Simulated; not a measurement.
## C: stiffness from a series of strains

```yaml
crystal:
  lattice:
    - [0.00000, 2.12700, 3.34800]
    - [1.22800, 0.00000, 3.34800]
    - [1.22800, 2.12700, 0.00000]
  atoms:
    - { symbol: C, position: [0.16667, 0.83333, 0.16667] }
    - { symbol: C, position: [0.83333, 0.16667, 0.83333] }
```

Atoms are numbered in the order listed.

The cell is COD entry 9000046, as deposited and not checked against the literature; nothing was relaxed.

Level of theory: DFT, PBE, all-electron LAPW, scalar-relativistic.

Sampling and basis: a Γ-centred 18×18×18 k mesh, Fermi–Dirac smearing of 0.05 eV, basis error target 0.25 meV/atom, no spin polarisation.

The strain is applied along the Cartesian axes of the cell as listed (the other components stay zero). Fractional coordinates are held (clamped ions).

σ is the change of stress from the unstrained cell, whose pressure is 4.53 GPa (positive in compression); in σ tension is positive, so slopes are stress–strain coefficients at that pressure. In a metal the k mesh adds noise.

Only quantities that a quadratic follows smoothly over the whole series are listed; rougher ones are left out.

| εzz | σzz (GPa) | σxx (GPa) |
| --- | --- | --- |
| -0.0300 | -1.65 | -0.10 |
| -0.0100 | -0.49 | -0.03 |
| 0.0000 | 0.00 | 0.00 |
| 0.0100 | 0.44 | 0.03 |
| 0.0200 | 0.84 | 0.06 |
| 0.0300 | 1.19 | 0.09 |

Task: Fit the series and read off the stiffness at zero strain.

Result: Least-squares fits y = p0 + p1 x + p2 x² to the rows give σzz (GPa): p1 = 47.2, p2 = -260; σxx (GPa): p1 = 3.14, p2 = -6. So C33 = 47 GPa and C13 = 3 GPa, for these axes.

Task: One run, at εzz = -0.0200, is withheld. Predict its row.

Result: The fits give -1.05, -0.07; the run gave -1.04, -0.06.

Cost: 7 timed runs behind this (inputs of 2 atoms) needed 56 s to 2.2 min of wall time each (median 2 min), on one thread of Arm Neoverse V1 or Intel Xeon 6975P-C (Granite Rapids). Launch command of the longest: `dft run input.yaml --threads 1 --pin off --max-ram 2048MiB --backend cpu --events-out ev --progress --plain --runs-dir out`. The hosts were shared, and the program was a development build.
